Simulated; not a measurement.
LaNiC2:

```
La Ni C
1.0
     3.99680    0.00000    0.00000
     0.00000    2.26940    3.05973
     0.00000   -2.26940    3.05973
La Ni C
1 1 2
Cartesian
  0.0000 0.0000 0.0033
  1.9984 0.0000 3.7425
  1.9984 -0.6792 1.8447
  1.9984 0.6792 1.8447
```

The cell is a database's computed one.

Base run:

| Item | Value |
| --- | --- |
| Program | unnamed code |
| Functional | BLYP |
| Potentials or basis | built-in PAW |
| Cutoff | 420 eV (not typed: the program's choice for these potentials) |
| k mesh | 7 × 7 × 7 |
| Occupations | fermi-dirac, width 0.05 eV |
| Spin | collinear spin, ferromagnetic start |
| Starting moments | [0.0, 1.0, 0.0, 0.0] μB |

Its results: band gap on the k mesh none (metal or under the smearing width); pressure 7.8 GPa; net moment 0.00 μB per cell; largest force 0.262 eV/Å.

Q: After a change of settings the same cell gave: band gap on the k mesh none (metal or under the smearing width); pressure 1.5 GPa; net moment 0.07 μB per cell; largest force 0.113 eV/Å. Which change was it?
A. functional from BLYP to r2SCAN; cutoff from 420 eV (not typed: the program's choice for these potentials) to 500 eV (not typed: the program's choice for these potentials)
B. functional from BLYP to PBE; occupations from fermi-dirac, width 0.05 eV to gaussian, width 0.012 eV
C. functional from BLYP to revPBE

A: B.

Caveats: the starting moments weren't kept; spin-orbit coupling is left out, which moves the levels of the heavy elements (some runs); the PAW data sets come from PBE, with cores solved anew for the run's functional, which leaves a small shift of forces and pressure (some runs).

Wall times with 4 atoms in the input: PBE single point, 7.6 s; revPBE band structure, 29 s; BLYP band structure, 30 s; r2SCAN band structure, 33 s. They ran on 2 threads of Intel Xeon 6975P-C (Granite Rapids) or Intel Xeon Platinum 8175M (Skylake/Cascade Lake). Launch command: `dft run input.yaml --threads 2 --pin off --max-ram 5632MiB --backend cpu --events-out ev --progress --plain --runs-dir out`. This isn't a like-for-like benchmark. The hosts were shared, so the times are rough. The program was a development build.
